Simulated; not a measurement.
## Se on an As site in GaAs

All numbers are calculated (PBE, no spin polarisation, no spin-orbit coupling; PAW set soft_2, 420 eV, k-mesh 3×3×3), not measured.

The relaxed host crystal (Kohn–Sham gap 0.16 eV on this mesh):

```
Ga As
1.0
     0.00000    2.87299    2.87299
     2.87299    0.00000    2.87299
     2.87299    2.87299    0.00000
Ga As
1 1
Direct
  0.00000 0.00000 0.00000
  0.25000 0.25000 0.25000
```

Supercell of 32 atoms, rows of the matrix [[1,1,-3],[1,1,1],[1,-3,1]] times the cell vectors; Se on an As site at (0.250, 0.250, 0.250) in fractions of the cell above. Atoms are relaxed at the host's cell.

Problem. How does the lattice relax around the defect?

Solution. Distances from the Se atom (Å), by shell of the perfect crystal:

| shell | perfect crystal | relaxed, charge 0 |
| --- | --- | --- |
| 4 Ga | 2.49 | 2.59 |

```json
{"charge": "0", "gap of the cell on the mesh (eV)": "0.00"}
```

The host's gap is narrow at this level, and the cell is left with a partly filled band, so the electrons or holes that the defect brings lie in a band of the host and aren't shown to be bound to it.

No formation energy is given, since the neutral cell holds a carrier in a band.

Caveats: the run had no spin, so the odd electron couldn't take a moment, and a state with one unpaired electron may lie lower; small supercell, so energies and levels can be off by tenths of an eV; the atoms kept the symmetry of the start, so a distorted state could lie lower.

Wall times, where recorded: PBE cell relaxation (2 atoms), 1.6 s; PBE single point (32 atoms), 13 s; PBE relaxation (32 atoms), 47 s. They ran on 8 threads of Arm Neoverse V2. Launch command: `dft run input.yaml --threads 8 --pin off --max-ram 16384MiB --backend cpu --events-out ev --progress --plain --runs-dir out`. The times give a sense of scale, and aren't a controlled comparison. The machines were shared, and the program was a development build.
